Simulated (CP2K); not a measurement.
The system is YCu.

```
Y Cu
1.0
     3.45812    0.00000    0.00000
     0.00000    3.45812    0.00000
     0.00000    0.00000    3.45812
Y Cu
1 1
Direct
  0.00000 0.00000 0.00000
  0.50000 0.50000 0.50000
```

The cell comes from a database or a generator and needn't be the stable form of this composition.

Base run:

| Item | Value |
| --- | --- |
| Program | CP2K 2026.2 |
| Functional | PBEsol |
| Potentials or basis | POTENTIAL_UZH Y GTH-PBE-q11, Cu GTH-PBE-q11; TZVP-MOLOPT-PBE-GTH basis |
| Density cutoff | 9184 eV |
| k mesh | 8 × 8 × 8 |
| Occupations | fermi-dirac, width 0.05 eV |
| Spin | no spin polarisation |

Its results: band gap on the k mesh none (metal or under the smearing width); pressure -2.2 GPa.

Question: The run is repeated on the same cell with these changes: functional from PBEsol to TASK. What comes out?

Answer: Band gap on the k mesh none (metal or under the smearing width); pressure -0.9 GPa.

Caveats: the potentials were made for another functional, which shifts forces and pressure; the basis of atomic orbitals isn't converged, which shifts pressures, moduli and gaps.

Wall times with 2 atoms in the input: PBEsol band structure, 88 s; TASK band structure, 4.5 min. They ran on one thread of Arm Neoverse V2. Launch command: `OMP_NUM_THREADS=1 cp2k.psmp -i ycu_bands.inp -o ycu_bands.out`. The times give a sense of scale, and aren't a controlled comparison. The hosts were shared, so the times are rough.
